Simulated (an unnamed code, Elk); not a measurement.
Band table of CdAg

```xyz
2
Lattice="3.3300 0.0000 0.0000 0.0000 3.3300 0.0000 0.0000 0.0000 3.3300" Properties=species:S:1:pos:R:3 pbc="T T T"
Cd    1.6650    1.6650    1.6650
Ag    0.0000    0.0000    0.0000
```

Atoms are numbered in the order listed.

The cell is COD entry 9008796, as deposited and not checked against the literature; nothing was relaxed.

Level of theory: DFT, PBE, all-electron APW+lo, Dirac cores, scalar-relativistic bands with second-variational spin-orbit coupling in Elk 11.2.3 with local patches.

Sampling and basis: a Γ-centred 10×10×10 k mesh, Fermi–Dirac smearing of 0.0272 eV, R·Kmax = 8 on the mean sphere radius, lmax = 10, no spin polarisation; the unnamed code's LAPW agrees with Elk's plain run of this crystal in finding no gap (where the two part, Elk's levels and gaps are left out); second-variational spin–orbit splittings of p shells run somewhat low.

Path points, in fractions of the reciprocal vectors: Γ (0.000, 0.000, 0.000), X (0.000, 0.500, 0.000), M (0.500, 0.500, 0.000), R (0.500, 0.500, 0.500). Levels in eV from the Fermi level, one of each degenerate spinor pair; bands 15 to 49, counted from the lowest band of the run. The gap is zero.

```
# k(1/Å) point b15 b17 b19 b21 b23 b25 b27 b29 b31 b33 b35 b37 b39 b41 b43 b45 b47 b49
0.000 Γ -9.63 -9.63 -8.86 -8.80 -8.80 -8.51 -5.33 -5.33 -4.43 -4.43 -4.13 4.57 5.20 5.20 9.60 10.73 10.73 17.41
0.314 - -9.58 -9.53 -8.80 -8.78 -8.51 -8.42 -5.39 -5.27 -4.59 -4.53 -4.26 2.44 5.53 5.95 10.09 10.83 13.48 15.75
0.629 - -9.50 -9.38 -8.75 -8.75 -8.50 -7.18 -5.53 -5.21 -4.78 -4.76 -4.41 -0.94 7.49 7.93 10.47 11.15 13.46 13.78
0.943 X -9.45 -9.33 -8.74 -8.70 -8.48 -6.09 -5.60 -5.15 -4.91 -4.75 -4.46 -2.90 10.04 10.50 10.53 10.92 11.47 11.52
1.179 - -9.45 -9.36 -8.79 -8.71 -8.56 -5.85 -5.57 -5.39 -4.92 -4.48 -4.11 -2.82 7.62 8.12 10.42 10.95 11.53 12.30
1.415 - -9.47 -9.46 -8.86 -8.77 -8.56 -5.87 -5.39 -5.05 -4.71 -4.42 -3.22 -2.55 4.82 5.30 10.75 11.53 11.70 12.18
1.651 - -9.61 -9.51 -8.92 -8.90 -8.39 -6.01 -5.17 -4.55 -4.51 -4.25 -2.19 -2.00 2.51 2.95 11.15 11.80 11.98 12.47
1.887 M -9.67 -9.53 -8.95 -8.94 -8.30 -6.04 -5.09 -4.46 -4.44 -4.04 -1.51 -1.49 1.37 1.82 11.33 11.86 11.94 12.96
2.220 - -9.56 -9.50 -8.90 -8.85 -8.46 -6.03 -5.23 -4.68 -4.52 -4.31 -3.63 -0.55 1.73 4.71 10.31 11.46 12.45 13.17
2.554 - -9.49 -9.40 -8.82 -8.79 -8.61 -6.92 -5.37 -5.19 -4.78 -4.65 -4.36 1.44 2.36 7.85 9.52 10.89 14.17 15.37
2.887 - -9.56 -9.52 -8.82 -8.78 -8.55 -8.32 -5.35 -5.29 -4.62 -4.52 -4.26 3.54 3.82 5.83 10.46 12.40 12.54 14.71
3.221 Γ -9.63 -9.63 -8.86 -8.80 -8.80 -8.51 -5.33 -5.33 -4.43 -4.43 -4.13 4.57 5.20 5.20 9.60 10.73 10.73 17.41
3.548 - -9.55 -9.54 -8.80 -8.80 -8.57 -8.33 -5.32 -5.32 -4.63 -4.49 -4.27 4.00 4.38 4.51 11.68 11.94 11.97 15.43
3.875 - -9.43 -9.40 -8.81 -8.77 -8.69 -7.09 -5.28 -5.16 -4.73 -4.60 -4.48 3.12 3.38 3.39 11.75 12.10 12.28 14.74
4.201 - -9.45 -9.41 -8.89 -8.64 -8.62 -6.17 -5.41 -5.08 -4.66 -4.48 -3.09 2.58 2.74 2.90 7.95 8.76 8.96 13.68
4.528 - -9.50 -9.46 -9.01 -8.40 -8.40 -5.93 -5.76 -5.53 -4.24 -4.20 0.01 2.71 2.86 3.01 5.23 6.10 6.31 8.71
4.855 R -9.49 -9.49 -9.02 -8.28 -8.28 -5.95 -5.95 -5.70 -4.07 -4.07 2.37 3.90 4.07 4.21 4.21 4.32 4.34 4.34
5.122 - -9.50 -9.47 -9.01 -8.40 -8.33 -5.92 -5.81 -5.59 -4.22 -4.13 1.18 1.44 3.31 4.45 4.50 4.58 7.01 7.40
5.389 - -9.52 -9.42 -8.96 -8.62 -8.46 -5.88 -5.57 -5.29 -4.57 -4.27 -0.87 -0.75 4.29 5.20 5.36 5.61 10.31 10.94
5.656 - -9.47 -9.39 -8.87 -8.73 -8.61 -5.77 -5.48 -5.09 -5.00 -4.44 -2.60 -2.19 5.95 6.53 6.72 7.25 13.58 14.37
5.922 - -9.44 -9.36 -8.80 -8.70 -8.58 -5.81 -5.55 -5.38 -5.02 -4.49 -3.92 -2.78 8.11 8.47 8.63 9.23 13.57 13.76
6.189 X -9.45 -9.33 -8.74 -8.70 -8.48 -6.09 -5.60 -5.15 -4.91 -4.75 -4.46 -2.90 10.04 10.50 10.53 10.92 11.47 11.52
7.523 R -9.49 -9.49 -9.02 -8.28 -8.28 -5.95 -5.95 -5.70 -4.07 -4.07 2.37 3.90 4.07 4.21 4.21 4.32 4.34 4.34
7.838 - -9.52 -9.47 -9.01 -8.49 -8.29 -5.94 -5.72 -5.52 -4.31 -4.08 1.56 1.58 1.83 2.64 5.88 6.87 7.10 7.14
8.152 - -9.61 -9.48 -8.98 -8.84 -8.30 -6.01 -5.19 -4.90 -4.65 -4.08 -0.52 -0.51 1.45 1.98 9.00 10.01 10.08 10.48
8.467 M -9.67 -9.53 -8.95 -8.94 -8.30 -6.04 -5.09 -4.46 -4.44 -4.04 -1.51 -1.49 1.37 1.82 11.33 11.86 11.94 12.96
```

Wall-clock times with 2 atoms in the input: unnamed code, 44 s on one thread (processor not recorded). The times give a sense of scale. Some hosts were shared, so the times are rough. The unnamed code was a development build.
